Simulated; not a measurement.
Crystal: SrHI.

```
CELL_PARAMETERS angstrom
4.37100 0.00000 0.00000
0.00000 4.37100 0.00000
0.00000 0.00000 8.45000
ATOMIC_POSITIONS crystal
I 0.50000 0.00000 0.30000
I 0.00000 0.50000 0.70000
Sr 0.50000 0.00000 0.80000
Sr 0.00000 0.50000 0.20000
H 0.50000 0.50000 0.00000
H 0.00000 0.00000 0.00000
```

Program: an electronic-structure code. Alike in all runs: task band structure; potentials or basis built-in PAW; no spin polarisation; cell as given.

Task: Order these runs on this cell by their band gap on the k mesh, lowest first.
A. level LDA; k mesh 6 × 6 × 3; cutoff (eV) 420; smearing fermi-dirac 0.05 eV; points for each segment of the path 14
B. level PBE0; k mesh 4 × 4 × 2; cutoff (eV) 420; smearing fixed; level pbe0; run kind scf
C. level HSE06; k mesh 4 × 4 × 2; cutoff (eV) 420; smearing fixed; level hse06; run kind scf
D. level r2SCAN; k mesh 6 × 6 × 4; cutoff (eV) 500; smearing fixed; level r2scan; run kind scf

Result: A (2.15 eV), D (2.64 eV), C (3.11 eV), B (3.81 eV).

Caveats: spin-orbit coupling is left out, which moves the levels of the heavy elements; forces of over 1 eV/Å show positions far from the minimum, so gaps and moduli don't describe the material at rest; the k mesh misses the band edges, so the gap on the mesh is wider than the one along the path (some runs).

Not every run made on this cell is shown here.

Time and hardware: 4 timed runs behind this (inputs of 6 atoms) took 7.6 to 35 s of wall time each, on 1 to 2 threads of AMD EPYC 7R13 (Zen 3) or Intel Xeon at 2.3 GHz, plus one NVIDIA H100 GPU for 2 of the runs. Of these: r2SCAN band structure, 7.6 s on 2 threads; LDA band structure, 35 s on one thread. The times give a sense of scale, and aren't a controlled comparison. The hosts were shared, and the program was a development build.
